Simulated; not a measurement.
# CeAg (P4/mmm): single point with r2SCAN+U

Aim: the single point of CeAg with r2SCAN+U.

Everything below comes from runs of the program. Logs are shortened: lines on timing, memory, paths and dates and some standing lists are left out, and cuts for length are marked.

### 1 The cell of the first run

The structure is tetragonal, space group P4/mmm (No. 123). The conventional cell has a = 3.739 Å, b = 3.739 Å, c = 3.811 Å, α = 90.00°, β = 90.00°, γ = 90.00°. Ce (site symmetry 4/mmm) is surrounded by 8 Ag at 3.26 Å and 4 Ce at 3.74 Å. Around Ag (site symmetry 4/mmm) lie 8 Ce at 3.26 Å and 4 Ag at 3.74 Å.

### 2 Single point, r2SCAN+U, collinear spin, antiferromagnetic start (another cell of the same crystal, with 4 atoms)

input.yaml reads:

```yaml
crystal:
  lattice:
    - [3.739, 3.739, 0.0]
    - [-3.739, 3.739, 0.0]
    - [0.0, 0.0, 3.811]
  atoms:
    - { symbol: Ce, position: [0.5, 0.0, 0.5], spin: 1.0 }
    - { symbol: Ce, position: [0.0, 0.5, 0.5], spin: -1.0 }
    - { symbol: Ag, position: [0.0, 0.0, 0.0] }
    - { symbol: Ag, position: [0.5, 0.5, 0.0] }
hamiltonian:
  xc: r2scan
  pseudopotentials: { kind: paw }
  hubbard:
    sites:
      - { species: Ag, l: d, u_eff: 6.0 }
      - { species: Ce, l: f, u_eff: 6.0 }
magnetization:
  spin_polarized: true
kpoints:
  mp_grid: { grid: [4, 4, 5] }
scf:
  occupations: { method: fermi_dirac, width: 0.05 }
output:
  forces: true
  stress: true
  eigenvalues: true
  write_density: true
  write_potential: true
  elf: true
  volumetric_format: npy
```

Potentials or basis: built-in PAW.

Command:

```console
$ dft run input.yaml --threads 2 --pin off --max-ram 5632MiB --backend cpu --events-out ev --progress --plain --runs-dir out
```

The log of the run:

```text
Warning: RAYON_NUM_THREADS=2 ignored (pool sized by the plan → 2); use --threads N
Ce: projections on atomic orbitals take those of the free atom [Kr 4d10] 4f1 5s2 5p6 5d1 6s2, of charge +0.00 (hamiltonian.pseudopotentials.projection_atoms); the dataset's partial waves leave at most 1.4e-5 of an orbital's norm unspanned inside its sphere
Ag: projections on atomic orbitals take those of the free atom [Ar 3d10] 4s2 4p6 4d10 5s1, of charge +0.00 (hamiltonian.pseudopotentials.projection_atoms); the dataset's partial waves leave at most 1.2e-5 of an orbital's norm unspanned inside its sphere
band count auto-derived: 50 (N_el = 62.0; filled up to band 31; 39 by the electrons, moments and atoms)
Engine: dft, x86_64-unknown-linux-gnu
Pseudopotentials: kind: paw
Pseudopotential: Ce, paw, valence charge 12, recommended cutoff 500 eV (meta_gga), Ce.paw
Pseudopotential: Ag, paw, valence charge 19, recommended cutoff 500 eV (meta_gga), Ag.paw
Functional definition: r2SCAN
  parameter k0 = 0.174
  parameter k1 = 0.065
  parameter a1 = 4.9479
  exchange = r2scan_x(k0 = k0, k1 = k1, a1 = a1)
  correlation = r2scan_c
Crystal: 4 atoms, lattice volume = 106.556 Å³
Basis set: ecut = 500 eV, 2713 PW (Γ), exchange–correlation on 160×160×120 points (64 copies of the dense FFT grid, shifted against one another)
Bands: 50, of which v1, the nominal top of the filled ones, is band 31 counted from 1 (30 counted from 0)
Symmetry: 16 space group operations
Space group: P4/mmm (ITA 123), of the structure as read, at distance tolerance 4.7e-5 Å
Magnetic group: BNS 123.349 (UNI 1009), of the structure as read, at distance tolerance 4.7e-5 Å
k-points: 18 of 80
Non-local potential: Ce, projectors of the file, l = 0: 3, l = 1: 2, l = 2: 2, l = 3: 3
Non-local potential: Ag, projectors of the file, l = 0: 3, l = 1: 2, l = 2: 2, l = 3: 1
PAW form: soft (Blöchl's): semilocal exchange-correlation on the pseudo side does not see the compensation charge
PAW frozen core: Ce, regenerated for the run's functional (the file was generated under x = pbe(κ = 0.804, μ = 0.2195149727645171), c = pbe(β = 0.06672455060314922))
PAW frozen core: Ag, regenerated for the run's functional (the file was generated under x = pbe(κ = 0.804, μ = 0.2195149727645171), c = pbe(β = 0.06672455060314922))
PAW one-centre angular grid: Ce, 2702 points (default); XC on 160 Gauss nodes
PAW one-centre angular grid: Ag, 590 points (default); XC on 160 Gauss nodes
Initial density: superposition of atomic densities (chi_scale 0.1, normalization cell, long waves kept (reshape's long-wave potential 0.00 eV rms))
Starting moments: Σ|m| = 2 μB on 2 of 4 sites
Starting magnetic order: antiferromagnet; a translation exchanges its spin sublattices: spin-degenerate at every k-point
Initial wavefunctions: pseudopotential atomic-orbital guess
Functional: x = r2scan, c = r2scan; τ floored in thin density (d = 2e-4 eV/Å³)
[... 35 lines left out ...]
Absolute magnetization: 2.6636 μB (∫|ρ↑−ρ↓|, with the PAW one-centre terms)
Spin contamination: 1.1613 ħ² per cell (⟨S²⟩ above its minimum at these occupations)
Per-site moments (μB) at R_I (Å): [(1.1276606207234015, 1.3443317884007233), (-1.1276606207234015, 1.3443317884007233), (2.6244619705131214e-16, 1.3443317884007233), (-2.6244619705131214e-16, 1.3443317884007233)]
Free energy (F): -28386.109528 eV
Harris-Foulkes:  -28386.109528 eV  (|F-HF|=3.65e-9)
Internal energy: -28386.074641 eV  (E = F + TS)
E sigma→0 (E₀):  -28386.092085 eV
Entropy (-TS):   -0.034887 eV (-8.722 meV/atom)
Fermi energy:    13.704611 eV
--- Per-component energies (eV) ---
  E_band       = -748.849867
  E_kinetic    = 1794.138515
  E_local      = -6707.969089  (includes V_loc(G=0)·N_el)
  E_nonlocal   = 81.996646
  E_hartree    = 2961.470753
  E_xc         = -792.221730
  E_vxc        = -1078.562930  (∫ρ·V_xc dr)
  E_hubbard    = 1.136642  (on-site DFT+U / exact-exchange correction)
  E_vhub       = -63.010445  (the Hubbard potential's part of the band-sum identity)
  E_paw        = -18841.316764  (= ΣΔE_a)
  E_vpaw       = -767.021605  (= ΣTr[D̂ρ^β])
  E_aug_tail   = 0.000121  (compensation charges beyond the density's cutoff)
  E_vtau       = 68.629850  (kinetic-family band-sum trace: ∫τ·v_τ [+ j·A + Jᵃ·Aᵃ] dr)
  E_ewald      = -6882.455868
  E_core_change = -0.853868  (= ΣΔE_core)
  E_smearing   = -0.034887  (= −TS)
  E_closure    = 0.000000  (closes the sum)
  Σ components = -28386.109528   (vs F -28386.109528, Δ=0.00e0)
--- Forces (eV/Å), atoms counted from 1 ---
  atom   1  Ce     0.00000000    -0.00000000     0.00000000
  atom   2  Ce    -0.00000000     0.00000000     0.00000000
  atom   3  Ag     0.00000000    -0.00000000     0.00000000
  atom   4  Ag    -0.00000000     0.00000000     0.00000000
  max |Σ_I F_I| component: 6.31e-30 eV/Å
--- Stress (GPa, compression-positive) ---
        4.072740       0.000000       0.000000
        0.000000       4.072740       0.000000
        0.000000       0.000000       4.163112
  P = ⅓ Tr σ = 4.1029 GPa (41.029 kbar)
--- Band table (eV; the first three rows and the last of 36) ---
  k-point 0 ↑: bands = ["-80.5775", "-80.5773", "-43.1991", "-43.1991", "-43.1952", "-43.1945", "-43.1944", "-43.1944", "-22.8065", "-22.2298", "-5.3165", "-5.3165", "-4.9288", "-4.5943", "-4.5943", "-4.3990", "5.8837", "5.8914", "6.0416", "6.1470", "6.2560", "6.2560", "6.5069", "6.5069", "6.5268", "6.8553", "8.2106", "9.6233", "10.8098", "13.7169", "13.7409", "14.6537", "15.1849", "15.1849", "16.6392", "16.6392", "16.6523", "16.7288", "16.7288", "17.2613", "17.2613", "17.3224", "17.4343", "17.4343", "17.5811", "17.6184", "17.6242", "17.6242", "18.2699", "18.2742"]
  k-point 1 ↑: bands = ["-80.5773", "-80.5766", "-43.1992", "-43.1992", "-43.1963", "-43.1956", "-43.1945", "-43.1945", "-22.7896", "-22.2131", "-5.3138", "-5.3138", "-5.1464", "-4.6057", "-4.5883", "-4.5883", "5.9020", "6.0861", "6.1712", "6.2846", "6.2846", "6.3744", "6.4934", "6.4934", "6.5389", "6.8600", "8.8504", "9.6287", "11.0429", "13.4588", "13.4588", "13.6912", "13.8544", "15.5624", "16.5245", "16.5245", "16.5648", "16.6381", "16.6381", "16.9649", "17.3524", "17.3524", "17.4957", "17.5749", "17.5749", "17.6043", "17.7599", "17.7599", "18.2052", "18.5982"]
  k-point 2 ↑: bands = ["-80.5771", "-80.5754", "-43.1992", "-43.1992", "-43.1980", "-43.1974", "-43.1945", "-43.1945", "-22.7616", "-22.1850", "-5.4784", "-5.3056", "-5.3056", "-4.9230", "-4.5774", "-4.5774", "5.9299", "6.3262", "6.3618", "6.3618", "6.4227", "6.4770", "6.4770", "6.5583", "6.7735", "6.8677", "9.6393", "10.4581", "11.6756", "12.1353", "12.1353", "12.6079", "13.6059", "15.3918", "15.4127", "15.4127", "16.4395", "16.6725", "16.6725", "17.3870", "17.3870", "17.4090", "17.6014", "17.6146", "17.6146", "17.7175", "17.7175", "18.0975", "18.3500", "18.5598"]
  k-point 17 ↓: bands = ["-80.5773", "-80.5773", "-43.2003", "-43.1976", "-43.1976", "-43.1972", "-43.1963", "-43.1929", "-22.7670", "-22.2000", "-5.4194", "-5.3309", "-5.3309", "-4.8872", "-4.5011", "-4.5011", "6.0887", "6.0918", "6.1246", "6.1246", "6.3012", "6.3012", "6.3150", "6.3203", "6.7876", "6.7876", "9.5201", "10.8144", "10.8144", "13.9344", "13.9529", "15.0836", "15.1549", "15.1549", "15.4205", "16.5110", "16.5648", "16.6065", "16.7487", "16.7487", "17.0574", "17.0574", "17.3620", "17.3620", "17.3700", "17.4510", "17.5360", "17.6763", "17.6763", "17.7237"]
Occupation matrices written to <dir>
```

rho_z.tsv:

```text
# z_ang	rho[e/angstrom^3]	rho_spin[e/angstrom^3]
# format = dft-planar-average/11
# lattice	3.739000000	3.739000000	0.000000000
# lattice	-3.739000000	3.739000000	0.000000000
# lattice	0.000000000	0.000000000	3.811000000
# sites	4
# site	58	1.869500000	1.869500000	1.905500000
# site	58	-1.869500000	1.869500000	1.905500000
# site	47	0.000000000	0.000000000	0.000000000
# site	47	0.000000000	3.739000000	0.000000000
0.000000	1.404688e0	2.567391e-18
0.127033	1.330708e0	4.007211e-18
0.254067	1.133679e0	5.104424e-18
0.381100	8.743854e-1	1.257675e-19
0.508133	6.204033e-1	2.437286e-18
0.635167	4.220552e-1	1.960238e-18
[... 22 lines left out ...]
3.556933	1.133679e0	5.351622e-18
3.683967	1.330708e0	2.289835e-18
```

It took 33 s on 2 threads of Intel Xeon at 2.70GHz, shared host; peak memory 0.87 GiB.

What came out:

```yaml
Free_energy: -28386.1095 eV
Pressure: 4.1 GPa
Band_gap_on_the_k_mesh: none (metal or under the smearing width)
Net_moment: 0.00 μB per cell
Absolute_moment: 2.66 μB per cell
Site_moments: Ce +1.13, -1.13; Ag +0.00, -0.00 μB
```

Stress tensor (GPa, compression positive):
```
4.07 0.00 0.00
0.00 4.07 0.00
0.00 0.00 4.16
```

Levels at points of the mesh, in eV from the Fermi level:
Spin up:
```csv
k point,band 27,band 28,band 29,band 30,band 31,band 32,band 33,band 34,band 35,band 36
"(0.00, 0.00, 0.00)",-5.49,-4.08,-2.89,0.01,0.04,0.95,1.48,1.48,2.93,2.93
"(0.00, -0.50, 0.00)",-4.07,-3.71,-3.59,-0.25,0.09,0.75,0.97,1.25,1.34,2.07
"(-0.50, -0.50, 0.00)",-4.05,-2.48,-2.17,-1.86,-1.86,-0.13,0.05,1.24,1.24,1.44
```
Spin down:
```csv
k point,band 28,band 29,band 30,band 31,band 32,band 33,band 34,band 35
"(0.00, 0.00, 0.00)",-4.08,-2.89,0.01,0.04,0.95,1.48,1.48,2.93
"(0.00, -0.50, 0.00)",-3.71,-3.59,-0.25,0.09,0.75,0.97,1.25,1.34
"(-0.50, -0.50, 0.00)",-2.48,-2.17,-1.86,-1.86,-0.13,0.05,1.24,1.24
```

Eigenvalues of the final occupation matrices:
```
  site  spin  trace                         eigenvalues
site 1     1   1.02  0.00 0.00 0.00 0.00 0.00 0.00 1.00
site 1     2   0.02  0.00 0.00 0.00 0.00 0.00 0.00 0.00
site 2     1   0.02  0.00 0.00 0.00 0.00 0.00 0.00 0.00
site 2     2   1.02  0.00 0.00 0.00 0.00 0.00 0.00 1.00
site 3     1   4.92            0.98 0.98 0.98 0.99 0.99
site 3     2   4.92            0.98 0.98 0.98 0.99 0.99
site 4     1   4.92            0.98 0.98 0.98 0.99 0.99
site 4     2   4.92            0.98 0.98 0.98 0.99 0.99
```

Caveat: the magnetic or orbital state may not be the lowest; spin-orbit coupling is left out, which moves the levels of the heavy elements; the PAW data sets come from PBE, with cores solved anew for the run's functional, which leaves a small shift of forces and pressure. The state reached can hang on the start; a lower one may exist.
